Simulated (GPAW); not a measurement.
# CsHgBr3 (Pm-3m) in GPAW: convergence with k mesh

Aim: find how far k mesh must go before the results for CsHgBr3 settle, at PBE. This setting moves, with any that are tied to it; all else stays.

Program: GPAW 26.7.0. These are calculated values, not measurements. Logs are shortened: lines on timing, memory, paths and dates and some standing lists are left out, and cuts for length are marked. The log counts tension as positive stress, the text compression.

## (1) The structure

The structure is cubic, space group Pm-3m (No. 221). Conventional cell: a = 5.770 Å, b = 5.770 Å, c = 5.770 Å, α = 90.00°, β = 90.00°, γ = 90.00°. Hg (site symmetry m-3m) is surrounded by 6 Br at 2.88 Å. Cs (site symmetry m-3m) is surrounded by 12 Br at 4.08 Å. Around Br (site symmetry 4/mmm) lie 2 Hg at 2.88 Å.

## (2) With k mesh 1 × 1 × 1

run.py

```python
from ase.dft.bandgap import bandgap
from ase.io import read, write
from ase.units import GPa
from gpaw import GPAW, PW

atoms = read('CsHgBr3.xyz')

calc = GPAW(mode=PW(600),
            xc='PBE',
            kpts={'size': (1, 1, 1), 'gamma': True},
            occupations={'name': 'fermi-dirac', 'width': 0.05},
            setups={'Br': 'v3'},
            nbands=-15,
            convergence={'density': 1e-05, 'energy': 1e-05},
            maxiter=100,
            txt='gpaw.txt')
atoms.calc = calc
energy = atoms.get_potential_energy()
forces = atoms.get_forces()
stress = atoms.get_stress()
calc.write('gs.gpw')
write('result.traj', atoms)
print(f'Energy: {energy:.6f} eV')
print('Forces (eV/A):')
print(forces.round(4))
print('Stress (GPa):', (stress / GPa).round(3))
print('Fermi level:', round(calc.get_fermi_level(), 4), 'eV')
print(f'Gap: {bandgap(calc)[0]:.4f} eV, direct: {bandgap(calc, direct=True)[0]:.4f} eV')
```

CsHgBr3.xyz

```xyz
5
Lattice="5.7700000000 0.0000000000 0.0000000000 0.0000000000 5.7700000000 0.0000000000 0.0000000000 0.0000000000 5.7700000000" Properties=species:S:1:pos:R:3 pbc="T T T"
Hg     2.8850000000      2.8850000000      2.8850000000
Cs     0.0000000000      0.0000000000      0.0000000000
Br     2.8850000000      2.8850000000      0.0000000000
Br     2.8850000000      0.0000000000      2.8850000000
Br     0.0000000000      2.8850000000      2.8850000000
```

Potentials or basis: GPAW PAW data sets (gpaw-data 1.2.1), newer versions, pw.

Run with:

```
$ OMP_NUM_THREADS=1 python run.py
```

Wall time 11 s (1 thread of Intel Xeon Platinum 8488C (Sapphire Rapids), shared host); peak memory 0.21 GiB.

What came out:

| Property | Result |
| --- | --- |
| Free energy | -9.6695 eV |
| Pressure | 1.0 GPa |
| Band gap on the k mesh | 0.08 eV, direct |

## (3) With k mesh 2 × 2 × 2

run.py: that of step 2 with these lines changed.

```diff
@@ -9,3 +9,3 @@
             xc='PBE',
-            kpts={'size': (1, 1, 1), 'gamma': True},
+            kpts={'size': (2, 2, 2), 'gamma': True},
             occupations={'name': 'fermi-dirac', 'width': 0.05},
```

CsHgBr3.xyz is that of step 2.

Potentials or basis: GPAW PAW data sets (gpaw-data 1.2.1), newer versions, pw.

Run with:

```
$ OMP_NUM_THREADS=1 python run.py
```

Wall time 20 s (1 thread of Intel Xeon Platinum 8488C (Sapphire Rapids), shared host); peak memory 0.24 GiB.

Results:

```
Free energy            : -11.8284 eV
Pressure               : -1.0 GPa
Band gap on the k mesh : none (metal or under the smearing width)
```

## (4) With k mesh 3 × 3 × 3

run.py: that of step 3 with these lines changed.

```diff
@@ -9,3 +9,3 @@
             xc='PBE',
-            kpts={'size': (2, 2, 2), 'gamma': True},
+            kpts={'size': (3, 3, 3), 'gamma': True},
             occupations={'name': 'fermi-dirac', 'width': 0.05},
```

CsHgBr3.xyz is that of step 3.

Run with:

```
$ OMP_NUM_THREADS=1 python run.py
```

Run time: 19 s. Hardware: 1 thread of Intel Xeon Platinum 8488C (Sapphire Rapids), shared host; peak memory 0.24 GiB.

The run converged. Its results:

```yaml
Free_energy: -11.6480 eV
Pressure: -0.9 GPa
Band_gap_on_the_k_mesh: none (metal or under the smearing width)
```

## (5) With k mesh 4 × 4 × 4

run.py: that of step 4 with these lines changed.

```diff
@@ -9,3 +9,3 @@
             xc='PBE',
-            kpts={'size': (3, 3, 3), 'gamma': True},
+            kpts={'size': (4, 4, 4), 'gamma': True},
             occupations={'name': 'fermi-dirac', 'width': 0.05},
```

CsHgBr3.xyz is that of step 4.

Run with:

```
$ OMP_NUM_THREADS=1 python run.py
```

Run time: 40 s. Hardware: 1 thread of Intel Xeon Platinum 8488C (Sapphire Rapids), shared host; peak memory 0.27 GiB.

It converged, with:

```
Free energy            : -11.6478 eV
Pressure               : -0.9 GPa
Band gap on the k mesh : none (metal or under the smearing width)
```

## (6) With k mesh 5 × 5 × 5

run.py: that of step 5 with these lines changed.

```diff
@@ -9,3 +9,3 @@
             xc='PBE',
-            kpts={'size': (4, 4, 4), 'gamma': True},
+            kpts={'size': (5, 5, 5), 'gamma': True},
             occupations={'name': 'fermi-dirac', 'width': 0.05},
```

CsHgBr3.xyz is that of step 5.

Potentials or basis: GPAW PAW data sets (gpaw-data 1.2.1), newer versions, pw.

Run with:

```
$ OMP_NUM_THREADS=1 python run.py
```

Wall time 40 s (1 thread of Intel Xeon Platinum 8488C (Sapphire Rapids), shared host); peak memory 0.27 GiB.

The run converged. Its results:

| Quantity | Value |
| --- | --- |
| Free energy | -11.6337 eV |
| Pressure | -0.9 GPa |
| Band gap on the k mesh | none (metal or under the smearing width) |

## (7) With k mesh 6 × 6 × 6

run.py: that of step 6 with these lines changed.

```diff
@@ -9,3 +9,3 @@
             xc='PBE',
-            kpts={'size': (5, 5, 5), 'gamma': True},
+            kpts={'size': (6, 6, 6), 'gamma': True},
             occupations={'name': 'fermi-dirac', 'width': 0.05},
```

CsHgBr3.xyz is that of step 6.

Potentials or basis: GPAW PAW data sets (gpaw-data 1.2.1), newer versions, pw.

Run with:

```
$ OMP_NUM_THREADS=1 python run.py
```

gpaw.txt:

```text
__  _  _
 | _ |_)|_||  |
 |__||  | ||/\| - 26.7.0

Input parameters:
  mode=PW(ecut=600.0),
  convergence={'density': 1e-05, 'energy': 1e-05},
  kpts=MonkhorstPack(size=(6, 6, 6), gamma=True),
  maxiter=100,
  nbands=-15,
  occupations=Occupations(name='fermi-dirac', width=0.05),
  setups={'Br': 'v3'},
  xc=XC(name='PBE')

Diagonalizing LCAO Hamiltonian
Converting LCAO to pw mode
     .-------------.
    /|             |
   / |             |
  /  |             |
 *   |             |
 | Br|    Hg       |
 |   |             |
 |   .--Br---------.
 |  /             /
 | /      Br     /
 |/             /
 Cs------------*

Atoms  # Å, Bohr magnetons
|   | symbol |        x |        y |        z |    initial magnetic moments |
|---|--------|----------|----------|----------|-----------------------------|
| 0 |     Hg | 2.885000 | 2.885000 | 2.885000 | ( 0.0000,  0.0000,  0.0000) |
| 1 |     Cs | 0.000000 | 0.000000 | 0.000000 | ( 0.0000,  0.0000,  0.0000) |
| 2 |     Br | 2.885000 | 2.885000 | 0.000000 | ( 0.0000,  0.0000,  0.0000) |
| 3 |     Br | 2.885000 | 0.000000 | 2.885000 | ( 0.0000,  0.0000,  0.0000) |
| 4 |     Br | 0.000000 | 2.885000 | 2.885000 | ( 0.0000,  0.0000,  0.0000) |

Unit cell  # Å
| periodic |        x |        y |        z |  lengths |    angles |
|----------|----------|----------|----------|----------|-----------|
|      yes | 5.770000 | 0.000000 | 0.000000 | 5.770000 | 90.000000 |
|      yes | 0.000000 | 5.770000 | 0.000000 | 5.770000 | 90.000000 |
|      yes | 0.000000 | 0.000000 | 5.770000 | 5.770000 | 90.000000 |

Number of symmetries: 48
Symmetry operations  # r_c * U_cc + t_c -> r_c
|    | kind |            matrix            |
|----|------|------------------------------|
|  0 |  E   |  1, 0, 0,  0, 1, 0,  0, 0, 1 |
|  1 |  σ   |  1, 0, 0,  0, 1, 0,  0, 0,-1 |
|  2 |  σ   |  1, 0, 0,  0, 0, 1,  0, 1, 0 |
|  3 |  C4  |  1, 0, 0,  0, 0, 1,  0,-1, 0 |
|  4 |  C4  |  1, 0, 0,  0, 0,-1,  0, 1, 0 |
|  5 |  σ   |  1, 0, 0,  0, 0,-1,  0,-1, 0 |
|  6 |  σ   |  1, 0, 0,  0,-1, 0,  0, 0, 1 |
|  7 |  C2  |  1, 0, 0,  0,-1, 0,  0, 0,-1 |
[... 173 lines left out ...]
  SVD Regularization: 0.005
  Good broyden scale: 1.0
  Trust region scale: 1.0
  Backstep threshold: 4.0
  History deletion threshold: 6.0
  Fourier metric: weight=20.0, sigma=0.015

occupation numbers:
  Fermi-Dirac:
    width: 0.0500  # eV

poisson solver:
  ecut: 4800.0  # eV

xc functional:
  name: PBE with 2 nearest neighbor stencil

convergence criteria:
- Maximum integral of absolute [dens]ity change: 1e-05 electrons / valence electron
- Maximum [total energy] change in last 3 cyles: 1e-05 eV / valence electron
- Maximum integral of absolute [eigenst]ate change: 4e-08 eV^2 / valence electron
maximum number of iterations: 100

SCF iterations
|iter     | |      energy | eigst |  dens |
|---------|-|-------------|-------|-------|
|iter:   1| |  -12.454284 | -0.22 |       |
|iter:   2| |  -12.288953 | -2.00 | -1.29 |
|iter:   3| |  -11.613601 | -1.66 | -1.33 |
|iter:   4| |  -11.624559 | -2.54 | -1.84 |
|iter:   5| |  -11.629403 | -3.39 | -2.28 |
|iter:   6| |  -11.630737 | -4.19 | -2.82 |
|iter:   7| |  -11.630840 | -5.09 | -3.46 |
|iter:   8| |  -11.630844c| -6.06 | -4.03 |
|iter:   9| |  -11.630844c| -7.02 | -4.96 |
|iter:  10| |  -11.630844c| -7.68c| -5.41c|

Converged in 10 steps
Energy contributions relative to reference atoms: (reference = -957727.043882)

Energy contributions:
  Kinetic:          35.331210
  Coulomb:         -30.855924
  Zero:             -2.293740
  External:          0.000000
  Xc:              -13.808975
  Entropy:          -0.006828
  Spinorbit:         0.000000
  ----------------------------
  Free energy:     -11.634258
  Extrapolated:    -11.630844

dipole moment: (-56.016116, -56.016116, -56.016116)  # |e|*Ang

Fermi level: 1.457
Eigenvalues  # (at kpt = [0.000, 0.000, 0.000])
| band index |      eig [eV] | occ [0-2] |
|------------|---------------|-----------|
|          0 |       -60.718 |     2.000 |
|        ... |               |           |
|         17 |        -1.199 |     2.000 |
|         18 |         0.336 |     2.000 |
|         19 |         0.511 |     2.000 |
|         20 |         0.511 |     2.000 |
|         21 |         0.511 |     2.000 |
|         22 |         0.699 |     2.000 |
[... 8 lines left out ...]
|         31 |        11.235 |     0.000 |
|         32 |        11.235 |     0.000 |
|        ... |               |           |
|         38 |        13.488 |     0.000 |

No gap
No difference between direct/indirect transitions

Forces  # eV/Ang
|        x |        y |        z |
|----------|----------|----------|
| -0.00000 | -0.00000 | -0.00000 |  # Hg   0
|  0.00000 |  0.00000 |  0.00000 |  # Cs   1
| -0.00000 |  0.00000 |  0.00000 |  # Br   2
| -0.00000 | -0.00000 |  0.00000 |  # Br   3
|  0.00000 |  0.00000 |  0.00000 |  # Br   4

Stress tensor  # eV/Ang^3
|        x |        y |        z |
|----------|----------|----------|
| 0.005829 | 0.000000 | 0.000000 |
| 0.000000 | 0.005829 | 0.000000 |
| 0.000000 | 0.000000 | 0.005829 |

# Writing to gs.gpw (mode='')
```

stdout:

```text
Energy: -11.630844 eV
Forces (eV/A):
[[-0. -0. -0.]
 [ 0.  0.  0.]
 [-0.  0.  0.]
 [-0. -0.  0.]
 [ 0.  0.  0.]]
Stress (GPa): [0.934 0.934 0.934 0.    0.    0.   ]
Fermi level: 1.457 eV
Gap: 0.0000 eV, direct: 0.0000 eV
```

It took 74 s on 1 thread of Intel Xeon Platinum 8488C (Sapphire Rapids), shared host; peak memory 0.33 GiB.

Results:

```yaml
Free_energy: -11.6343 eV
Pressure: -0.9 GPa
Band_gap_on_the_k_mesh: none (metal or under the smearing width)
```

## (8) The series at a glance

```csv
k mesh,"energy less the tightest run, at zero smearing (meV/atom)",pressure (GPa),gap on the mesh (eV),SCF cycles,CPU time (s),peak memory (GiB)
1 × 1 × 1,412.68,1.00,0.085,16,11,0.21
2 × 2 × 2,-36.38,-1.02,0.000,10,20,0.24
3 × 3 × 3,-1.82,-0.86,0.000,10,19,0.24
4 × 4 × 4,-2.87,-0.94,0.000,10,40,0.27
5 × 5 × 5,-0.14,-0.91,0.000,10,40,0.27
6 × 6 × 6,0.00,-0.93,0.000,10,74,0.33
```

Against the tightest run, the energy stays within 1 meV/atom from 5 × 5 × 5 on; the pressure stays within 0.1 GPa from 2 × 2 × 2 on; the gap on the mesh stays within 0.01 eV from 2 × 2 × 2 on. Meshes of other sizes hit other points, so gaps and Fermi surfaces needn't settle smoothly. The tightest run that finished is the yardstick and may itself not be fully converged.
